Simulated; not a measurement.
Input and command of a plane-wave DFT calculation:

```yaml
crystal:
  lattice:
    - [5.6156614587, 0.0013354285, 0.0174108873]
    - [-0.0013354285, -5.6690184068, 0.0165693656]
    - [-0.0174108873, 0.0165693656, -5.664766584]
  atoms:
    - { symbol: Ga, position: [0.0087287773, 0.5106889821, 0.4964785871] }
    - { symbol: Ga, position: [0.4908811462, -0.0123342812, 0.496863237] }
    - { symbol: Ga, position: [0.5171711999, 0.5096595486, 0.0030055736] }
    - { symbol: Ga, position: [0.0210791811, 0.005232039, 0.0048732979] }
    - { symbol: As, position: [0.7356171684, 0.7349770524, 0.7511574399] }
    - { symbol: As, position: [0.2523631989, 0.265109063, 0.7434304412] }
    - { symbol: As, position: [0.2382556195, 0.7467518781, 0.2682901059] }
    - { symbol: As, position: [0.7359037086, 0.2399157181, 0.2359013175] }
basis:
  ecutwfc: 500
kpoints:
  mp_grid: { grid: [6, 6, 6] }
hamiltonian:
  xc: r2scan
scf:
  occupations: { method: gaussian, width: 0.05 }
output:
  forces: true
  stress: true
  eigenvalues: true
```

```bash
dft run input.yaml --threads 1 --pin off --max-ram 2560MiB --backend cpu --events-out ev --progress --plain --runs-dir out
```

Processor: Intel(R) Xeon(R) Processor @ 2.70GHz, 1 thread, on a host shared with other jobs.

Question: How long does it run, and how much memory does it take?

Answer: About 3.4 min on 1 thread of Intel(R) Xeon(R) Processor @ 2.70GHz, with other jobs on the host, peak memory 1.5 GiB. It solves 68 bands at 112 k points (the mesh reduced by symmetry) with about 4593 plane waves, in 8 SCF iterations.
